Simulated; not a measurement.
## What is wrong with this input? (InP$_{3}$)

Intended: InP$_{3}$, PBE, plane waves and PAW. The input:

```yaml
crystal:
  lattice:
    - [7.0382864336, 4.0635565671, 6.2266500623]
    - [-7.0382864336, 4.0635565671, 6.2266500623]
    - [0.0, -8.1271131342, 6.2266500623]
  atoms:
    - { symbol: In, position: [0.2755, 0.2755, 0.2755] }
    - { symbol: In, position: [0.7245, 0.7245, 0.7245] }
    - { symbol: P, position: [0.7963, 0.2414, 0.7963] }
    - { symbol: P, position: [0.7963, 0.7963, 0.2414] }
    - { symbol: P, position: [0.2414, 0.7963, 0.7963] }
    - { symbol: P, position: [0.2037, 0.7586, 0.2037] }
    - { symbol: P, position: [0.7586, 0.2037, 0.2037] }
    - { symbol: P, position: [0.2037, 0.2037, 0.7586] }
basis:
  ecutwfc: 420
kpoints:
  mp_grid: { grid: [3, 3, 3] }
hamiltonian:
  xc: pbe
scf:
  occupations: { method: gaussian, width: 0.1 }
  max_iter: 84
output:
  forces: true
  stress: true
  eigenvalues: true
```

Command:

```bash
dft run input.yaml --threads 2 --pin off --max-ram 5120MiB --backend cpu --events-out ev --progress --plain --runs-dir out
```

From the log (HF is the Harris–Foulkes energy, dr2 the density residual in eV):

```text
Pseudopotential: In, paw, valence charge 13, recommended cutoff 420 eV (normal)
Pseudopotential: P, paw, valence charge 5, recommended cutoff 420 eV (normal)
Crystal: 8 atoms, lattice volume = 1068.511 Å³
Basis set: ecut = 420 eV, 20853 PW (Γ), exchange–correlation on 144×144×144 points (8 copies of the dense FFT grid, shifted against one another)
Bands: 36, of which v1, the nominal top of the filled ones, is band 28 counted from 1 (27 counted from 0)
Symmetry: 12 space group operations
Space group: R-3m (ITA 166), of the structure as read, at distance tolerance 1.0e-4 Å
k-points: 6 of 27
Initial density: superposition of atomic densities, corrected by the library's trained network
SCF iter   1: HF=-15703.023149 eV  Δρ=7.16e-3  dr2=3.46e0
SCF iter   2: HF=-15701.565094 eV  Δρ=4.46e-3  dr2=9.09e-1
SCF iter   3: HF=-15701.438048 eV  Δρ=3.75e-3  dr2=1.47e-1
SCF iter   4: HF=-15701.425985 eV  Δρ=1.97e-3  dr2=5.19e-2
   ...
SCF iter  10: HF=-15701.426252 eV  Δρ=7.40e-6  dr2=3.53e-6
SCF iter  11: HF=-15701.426252 eV  Δρ=2.44e-6  dr2=1.56e-7
SCF iter  12: F=-15701.426252 eV  HF=-15701.426252 eV  Δρ=1.33e-6  dr2=3.77e-8
SCF 1 converged in 12 iterations: F = -15701.426252 eV  dr2 = 3.77e-8
SCF converged after 12 iterations
Free energy (F): -15701.426252 eV
E sigma→0 (E₀):  -15701.296288 eV
Entropy (-TS):   -0.259927 eV (-32.491 meV/atom)
Fermi energy:    -2.716779 eV
--- Forces (eV/Å), atoms counted from 1 ---
  atom   1  In    -0.00000000     0.00000000    -0.00131969
  atom   2  In    -0.00000000     0.00000000     0.00131969
  atom   3  P      0.48201550    -0.27829178     0.77670784
  atom   4  P      0.00000000     0.55658356     0.77670784
  atom   5  P     -0.48201550    -0.27829178     0.77670784
  atom   6  P     -0.48201550     0.27829178    -0.77670784
  atom   7  P      0.48201550     0.27829178    -0.77670784
  atom   8  P      0.00000000    -0.55658356    -0.77670784
--- Stress (GPa, compression-positive) ---
       -1.628855       0.000000       0.000000
       -0.000000      -1.628855      -0.000000
        0.000000       0.000000      -1.137262
  P = ⅓ Tr σ = -1.4650 GPa (-14.650 kbar)
```

Task: Which fault does the input hold?
A. Lattice vectors in bohr read as angstrom
B. No spin polarisation on a magnet
C. Too few SCF iterations allowed
D. A cutoff far under the potentials' need
E. A total moment locked at a wrong value

Result: A. Every length is 1.89 times too long, so the atoms are nearly free. The cure is the vectors in angstrom.

Mended input, as a difference (which also takes the mesh and iteration limit of the reference run):

```diff
 crystal:
   lattice:
-    - [7.0382864336, 4.0635565671, 6.2266500623]
-    - [-7.0382864336, 4.0635565671, 6.2266500623]
-    - [0.0, -8.1271131342, 6.2266500623]
+    - [3.7244993001, 2.1503406735, 3.295]
+    - [-3.7244993001, 2.1503406735, 3.295]
+    - [0.0, -4.300681347, 3.295]
 kpoints:
-  mp_grid: { grid: [3, 3, 3] }
+  mp_grid: { grid: [6, 6, 6] }
 scf:
-  max_iter: 84
```

Result of the mended run: no gap, a pressure of 3.09 GPa. The faulty run's energy lay 3.64 eV per atom higher.

Time of the mended run: 26 s on 2 threads of AMD EPYC (Zen 3) (shared host), peak memory 0.52 GiB.